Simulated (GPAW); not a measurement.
Crystal: TaRu.

```xyz
2
Lattice="3.1870 0.0000 0.0000 0.0000 3.1870 0.0000 0.0000 0.0000 3.1870" Properties=species:S:1:pos:R:3 pbc="T T T"
Ta    1.5935    1.5935    1.5935
Ru    0.0000    0.0000    0.0000
```

Base run:

```yaml
Program: GPAW 26.7.0
Functional: PBEsol
Potentials_or_basis: PAW data sets generated in the run's folder for this functional
Cutoff: 600 eV
Basis: pw
k_mesh: 8 × 8 × 8
Occupations: fermi-dirac, width 0.05 eV
Spin: no spin polarisation
```

Its results: pressure -10.6 GPa.

Problem. The run is repeated on the same cell with these changes: functional from PBEsol to LDA; potentials or basis from PAW data sets generated in the run's folder for this functional to the program's PAW data sets (release 1.2.1) made for this functional. What comes out?

Solution. Pressure -16.2 GPa.

Wall time of the runs with 2 atoms in the input: PBEsol single point, 21 s; LDA band structure, 30 s. They ran on one thread of Arm Neoverse V2. The times give a sense of scale, and aren't a controlled comparison. The hosts were shared, so the times are rough.
